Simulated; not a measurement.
## Defect calculation, host ZrO2

Level of theory: DFT PBE, scalar-relativistic, plane waves, PAW. Settings: 420 eV cutoff, 2×2×2 k-mesh, shifted by half a step, Gaussian smearing of 0.01 eV, collinear spin.

Host crystal, relaxed:

```yaml
crystal:
  lattice:
    - [0.00000, 2.55791, 2.55791]
    - [2.55791, 0.00000, 2.55791]
    - [2.55791, 2.55791, 0.00000]
  atoms:
    - { symbol: Zr, position: [0.00000, 0.00000, 0.00000] }
    - { symbol: O, position: [0.25000, 0.25000, 0.25000] }
    - { symbol: O, position: [0.75000, 0.75000, 0.75000] }
```

Supercell of 48 atoms, rows in host cell vectors: 1 1 -3; 1 1 1; 1 -3 1. Atoms relax at the host's cell, keeping the symmetry that the supercell leaves at the site. The cell is small, so energies carry finite-size errors of tenths of an eV. The host's Kohn–Sham gap is 3.32 eV. Atoms are taken from and returned to the elements' standard states. Charged cells are corrected for image charges with the computed static dielectric tensor (mean 48.3) and aligned with the host's potential at far atoms (alignment terms reach 0.39 eV; the program doubts the alignment in some charges, where it is up to 0.39 eV). No band-filling term is added, and the Fermi level counts from the host's valence band top.

Starting moments were lost in some runs.

The defect is a foreign atom on a Zr site at (0.000, 0.000, 0.000) of the host cell.

| charge | E_f at the valence band top (eV) | over the neutral state (eV) | moment (μB) | largest move (Å) | atoms near the site |
| --- | --- | --- | --- | --- | --- |
| +1 | 4.20 | -0.69 | 0.00 | 0.11 | 8 O at 2.11 Å |
| 0 | 4.89 | 0.00 | 1.00 | 0.07 | 8 O at 2.14 Å |
| -1 | 6.09 | 1.19 | 2.00 | 0.04 | 8 O at 2.19 Å |

Among the charges computed the stable one is +1 at the valence band top, changing to 0 at 0.69 eV, changing to -1 at 1.19 eV. In charge 0 the cell has partly filled bands: a level of the defect may be part filled, the carrier may sit in the host's bands, or levels may cross between the k points, so transitions that involve it are doubtful.

Which element is it? Judge by the nearest distance in charge 0 and covalent radii.
A. Al
B. Y
C. Se
D. V
E. Zn

D. The nearest neighbour is O at 2.14 Å, and the summed covalent radii with O are 1.87 Å for Al, 1.86 Å for Se, 2.19 Å for V, 2.56 Å for Y, 1.88 Å for Zn, so V fits best. Bonds can miss such sums by a tenth of an ångström or more.

Timing: 7 of the runs behind this needed 4.7 s to 1.7 min of wall time each (median 39 s), on 1 to 4 threads of Arm Neoverse V1 or Arm Neoverse V2 (where recorded). Of these: PBE single point, 6.9 s on 4 threads; PBE relaxation (3 runs), 90 s to 1.7 min each on 4 threads. Launch command of the longest: `dft run input.yaml --threads 4 --pin off --max-ram 6144MiB --backend cpu --events-out ev --progress --plain --runs-dir out`. This isn't a like-for-like benchmark. Some machines were shared, and the program was a development build.
